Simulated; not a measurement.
## Calculated ⁵⁷Fe Mössbauer parameters for Li2Se with Fe replacing Li

Cell: a supercell of Li2Se (antifluorite type, Fm-3m) built from a Materials Project structure (computed, not necessarily an observed phase), with the ions relaxed around the defect (PBE).

```cif
data_Li15FeSe8
_symmetry_space_group_name_H-M 'F-43m'
_symmetry_Int_Tables_number 216
_cell_length_a 11.9042
_cell_length_b 11.9042
_cell_length_c 11.9042
_cell_angle_alpha 90.000
_cell_angle_beta 90.000
_cell_angle_gamma 90.000
loop_
_atom_site_label
_atom_site_type_symbol
_atom_site_symmetry_multiplicity
_atom_site_Wyckoff_symbol
_atom_site_fract_x
_atom_site_fract_y
_atom_site_fract_z
Fe Fe 4 d 0.7500 0.7500 0.7500
Li2 Li 24 f 0.0000 0.7556 0.0000
Li8 Li 4 c 0.2500 0.2500 0.2500
Li9 Li 4 a 0.5000 0.0000 0.5000
Li10 Li 24 g 0.7500 0.0054 0.7500
Li16 Li 4 b 0.0000 0.5000 0.0000
Se17 Se 16 e 0.3749 0.1251 0.3749
Se20 Se 16 e 0.8720 0.8720 0.6280
```

One atom of each set is listed; the run and its k-mesh use a cell of 24 atoms with edges of 8.42, 8.42, 8.42 Å.

Method: Kohn–Sham DFT, PBE, plane waves and PAW, scalar-relativistic, collinear spin, 420 eV cutoff, Γ-centred 3×3×3 k-points, Fermi–Dirac smearing 0.01 eV, cell charge +1. Start moments as typed (μB): 4 on each Fe, none on the rest.

Isomer shifts (against α-Fe) follow from the electron density at the nucleus, δ = α(ρ − ρ₀), with α = -0.366 mm s⁻¹ a₀³ and ρ₀ = 14904.00 a₀⁻³ from a line fitted to 10 measured compounds at this level of theory (rms miss 0.11 mm/s). ΔE_Q = ½eQV_zz(1 + η²/3)^½ with Q = 0.160 b for the 14.4 keV state. B_c is the Fermi-contact field along the atom's own moment; orbital and dipolar fields are not included.

Q: Give the isomer shift and quadrupole splitting and contact field of each Fe site.

A: 

```tsv
site	atoms	first shell	ρ − ρ₀ (a₀⁻³)	δ (mm/s)	ΔE_Q (mm/s)	η	|m| (μB)	B_c (T)
Fe	1	4 Se at 2.52 Å	-2.04	0.74	0.00	–	3.24	-17.0
```



The defect repeats with the cell of 24 atoms, so it feels its images: sites between two images don't show the values beside a lone defect, and zeros or small values of η there can come from the images' arrangement. The relaxation keeps the site symmetry -43m of the start, so the impurity can't leave its site; a distortion that would localise the partly filled state isn't explored. A uniform background compensates the cell's charge. Semilocal functionals underestimate the core's spin polarisation, so contact fields of ionic iron come out too small in magnitude. On Fe B_c is a small difference of large parts, and can be wrong severalfold and even in sign.

Time and hardware: the run behind this (24 atoms in its input) took 3.6 min on one thread of Arm Neoverse V1. Launch command: `dft run input.yaml --threads 1 --pin off --max-ram 3072MiB --backend cpu --events-out ev --progress --plain --runs-dir out`. The host was shared with other jobs. The program was a development build.
